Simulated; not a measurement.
The system is CuO (Tenorite).

```
Cu O
1.0
     2.34465   -1.71340    0.00000
     2.34465    1.71340    0.00000
    -0.86055    0.00000    5.05944
Cu O
2 2
Direct
  0.49680 0.00320 0.50000
  0.00320 0.49680 0.00000
  0.40560 0.57140 0.75370
  0.57140 0.40560 0.25370
```

Base run:

```yaml
Program: an electronic-structure code
Functional: PBE
Potentials_or_basis: built-in PAW
Cutoff: "420 eV (not typed: the program's choice for these potentials)"
k_mesh: 7 × 7 × 4
Occupations: fermi-dirac, width 0.05 eV
Spin: no spin polarisation
```

Its results: band gap on the k mesh none (metal or under the smearing width); pressure 5.7 GPa; largest force 0.755 eV/Å.

Question: The run is repeated on the same cell with these changes: cutoff from 420 eV (not typed: the program's choice for these potentials) to 250 eV; k mesh from 7 × 7 × 4 to 10 × 10 × 5. What comes out?

Answer: Band gap on the k mesh none (metal or under the smearing width); pressure 3.6 GPa; largest force 0.949 eV/Å.

Caveats: the run has no spin polarisation; semilocal functionals often make such compounds metallic where correlation or magnetic order opens a gap, which also shifts bond lengths; the pressure holds a Pulay correction of +184.6 GPa for the finite cutoff (some runs); the cutoff lies under the one recommended for these potentials (some runs).

Of two timed runs behind this (PBE single point; inputs of 4 atoms), the shorter needed 2.9 s of wall time and the longer 4.2 s, on 2 threads of Arm Neoverse V1. Launch command: `dft run input.yaml --threads 2 --pin off --max-ram 5632MiB --backend cpu --events-out ev --progress --plain --runs-dir out`. The hosts were shared, and the program was a development build.
